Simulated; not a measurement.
# K: lattice vibrations

How does the lattice vibrate, and how do the modes shift with volume? Displacements sample a 4×4×4 mesh. Runs: reference run (LAPW); volume scaled by 0.985 (LAPW); volume scaled by 1.015 (LAPW); mode Grüneisen parameters (LAPW). Companion runs by PAW are cited.

The COD entry's cell or inner coordinates are ideal or old and differ from later refinements, so a difference from it is no clean test against experiment.

Computed with an electronic-structure code (DFT r²SCAN, all-electron LAPW, scalar-relativistic unless said, unless a step's input says otherwise).

## 1. The starting structure

It takes space group Im-3m (No. 229, cubic). The conventional cell has a = 5.338 Å, b = 5.338 Å, c = 5.338 Å, α = 90.00°, β = 90.00°, γ = 90.00°.

Coordinates:

```cif
data_structure
_symmetry_space_group_name_H-M 'P 1'
_symmetry_Int_Tables_number 1
_cell_length_a 4.6230
_cell_length_b 4.6230
_cell_length_c 4.6230
_cell_angle_alpha 109.471
_cell_angle_beta 109.471
_cell_angle_gamma 109.471
_cell_volume 76.06
loop_
_atom_site_label
_atom_site_type_symbol
_atom_site_fract_x
_atom_site_fract_y
_atom_site_fract_z
_atom_site_occupancy
K1 K 0.00000 0.00000 0.00000 1
```

Cartesian axes are those of the input's lattice vectors. The structure goes back to a database entry.

## 2. Reference run, LAPW

Contents of input.yaml:

```yaml
crystal:
  lattice:
    - [-2.66911357199, 2.66911357199, 2.66911357199]
    - [2.66911357199, -2.66911357199, 2.66911357199]
    - [2.66911357199, 2.66911357199, -2.66911357199]
  atoms:
    - { symbol: K, position: [0.0, 0.0, 0.0] }
kpoints:
  mp_grid: { grid: [16, 16, 16] }
scf:
  occupations: { method: fermi_dirac, width: 0.05 }
hamiltonian:
  xc: r2scan
  pseudopotentials: { kind: all_electron, lapw: { basis_error: 0.001 } }
phonons:
  qmesh: [4, 4, 4]
  qpath:
    path:
      - [0.0, 0.0, 0.0]
      - [0.5, -0.5, 0.5]
      - [0.0, 0.0, 0.5]
      - [0.0, 0.0, 0.0]
      - [0.25, 0.25, 0.25]
      - [0.5, -0.5, 0.5]
      - [0.25, 0.25, 0.25]
      - [0.0, 0.0, 0.5]
    npoints: 6
  temperatures: { t_min: 0, t_max: 1000, t_step: 100 }
```

Run with:

```bash
$ dft run input.yaml --threads 2 --pin off --max-ram 10240MiB --backend cpu --events-out ev --progress --plain --runs-dir out
```

## 3. Volume scaled by 0.985, LAPW

input.yaml, as its differences from that of step 2:

```diff
@@ -2,5 +2,5 @@
   lattice:
-    - [-2.66911357199, 2.66911357199, 2.66911357199]
-    - [2.66911357199, -2.66911357199, 2.66911357199]
-    - [2.66911357199, 2.66911357199, -2.66911357199]
+    - [-2.65570071461, 2.65570071461, 2.65570071461]
+    - [2.65570071461, -2.65570071461, 2.65570071461]
+    - [2.65570071461, 2.65570071461, -2.65570071461]
   atoms:
```

## 4. Volume scaled by 1.015, LAPW

input.yaml, as its differences from that of step 3:

```diff
@@ -2,5 +2,5 @@
   lattice:
-    - [-2.65570071461, 2.65570071461, 2.65570071461]
-    - [2.65570071461, -2.65570071461, 2.65570071461]
-    - [2.65570071461, 2.65570071461, -2.65570071461]
+    - [-2.68239296258, 2.68239296258, 2.68239296258]
+    - [2.68239296258, -2.68239296258, 2.68239296258]
+    - [2.68239296258, 2.68239296258, -2.68239296258]
   atoms:
```

(Steps that only read results are left out.)

**Question.** What will these runs give? Wanted: highest mode on the mesh, without the LO shift.

As calculated:

| quantity | value |
| --- | --- |
| highest mode on the mesh, without the LO shift (LAPW) | 79 cm⁻¹ |
| mean Grüneisen parameter at 300 K (LAPW) | 1.04 |

What this shows: No mode on the mesh is unstable; the highest lies at 79 cm⁻¹ by LAPW. Weighted by heat capacity at 300 K the mean Grüneisen parameter of the sampled modes is 1.04, which points to expansion on heating. PAW differs from LAPW by at most 0.5 cm⁻¹. Each set of modes is computed in the harmonic approximation. Cautions: responses of metals move with mesh and smearing; a very soft zone-boundary mode, near an instability or sensitive to the mesh.

Run times: 6 of the runs behind this (r2SCAN phonon) took 8.4 to 25 min of wall time each (median 15 min), on 2 threads of Intel Xeon Platinum 8375C (Ice Lake). The hosts were shared, and the program was a development build.
